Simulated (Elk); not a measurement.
## Ta: a sweep of one setting

```
CELL_PARAMETERS angstrom
0.00000 2.08591 2.08591
2.08591 0.00000 2.08591
2.08591 2.08591 0.00000
ATOMIC_POSITIONS crystal
Ta 0.00000 0.00000 0.00000
```

Conventional cell: a = 4.172 Å, b = 4.172 Å, c = 4.172 Å, α = 90.00°, β = 90.00°, γ = 90.00°. Around Ta (atom 1) lie 12 Ta at 2.95 Å.

Structure from Materials Project entry mp-6986 (possibly hypothetical), not relaxed further.

Spin polarisation is left out, and whether a magnetic state lies lower isn't shown here.

No spin–orbit coupling, which matters for the heavy atoms here.

Sphere radii of the base run: Ta 2.57 bohr.

Method: Elk 11.2.3 with local patches, DFT, PBE, all-electron APW+lo, Dirac cores, scalar-relativistic bands.

Numerical set-up: a Γ-centred 14×14×14 k mesh, Fermi–Dirac smearing of 0.0816 eV, R·Kmax = 8 on the mean sphere radius, lmax = 10, no spin polarisation; no run of a second program bears this one out, and levels, gaps and moments can depend on Elk's basis and start. One setting is then changed at a time.

The energy still moves near the base value, so the base itself isn't converged in absolute energy; differences converge sooner.

| rgkmax | free energy less the base's (meV/atom) | Ta 1s below the Fermi level (eV) | charge in the sphere of Ta (e) | loops | basis size at Γ |
| --- | --- | --- | --- | --- | --- |
| 8.0 (base) | 0.0 | 67275.19 | 71.079 | 17 | 93 |
| 6 | 950 | 67275.16 | 71.023 | 16 | 61 |
| 7 | 205 | 67275.16 | 71.067 | 15 | 85 |
| 5.5 | 1654 | 67275.17 | 70.984 | 16 | 49 |

Time and hardware: 4 timed runs behind this took 14 to 32 s of wall time each, on one thread of Arm Neoverse V1 (where recorded). Some hosts were shared with other jobs, which can slow a run.
